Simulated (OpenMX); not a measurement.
The system is CsBr.

```
CELL_PARAMETERS angstrom
0.00000 3.66104 3.66104
3.66104 0.00000 3.66104
3.66104 3.66104 0.00000
ATOMIC_POSITIONS crystal
Cs 0.00000 0.00000 0.00000
Br 0.50000 0.50000 0.50000
```

The cell comes from a database or a generator and needn't be the stable form of this composition.

```yaml
Program: OpenMX 3.8.5
Task: single point
Functional: PBE
Potentials_or_basis: OpenMX 2013 PBE set, Cs12.0-s3p2d2, Br7.0-s3p2d2, grid cutoff 300 Ry
k_mesh: 7 × 7 × 7
Occupations: fermi-dirac, width 0.05 eV
Spin: no spin polarisation
```

On this cell: pressure 0.4 GPa; largest force zero by symmetry; band gap on the k mesh 4.34 eV, direct.

The same run follows on a disturbed copy (atoms moved at random, drawn with an rms of 0.05 Å):

```
Cs Br
1.0
     0.00000    3.66104    3.66104
     3.66104    0.00000    3.66104
     3.66104    3.66104    0.00000
Cs Br
1 1
Direct
  0.99649 0.00146 0.00411
  0.50050 0.49809 0.49898
```

**Question.** What changes?

**Answer.** The energy moves by +0.2 meV/atom; pressure 0.4 GPa; largest force 0.030 eV/Å; band gap on the k mesh 4.34 eV, direct.

Forces in eV/Å, atoms in the order of the input:
```
Cs  -0.030 -0.004  0.003
Br   0.028  0.003 -0.002
```

Caveats: spin-orbit coupling is left out, which moves the levels of the heavy elements; an odd mesh through Γ misses points on the zone boundary, where band edges often lie; the basis of atomic orbitals isn't converged, which shifts pressures, moduli and gaps.

Timing: of two timed runs behind this (PBE single point; inputs of 2 atoms), the shorter took 1.8 min of wall time and the longer 1.9 min, on one thread of Arm Neoverse V2. Launch command: `openmx CsBr.dat -nt 1 > CsBr.std`. The hosts were shared with other jobs, which can slow a run.
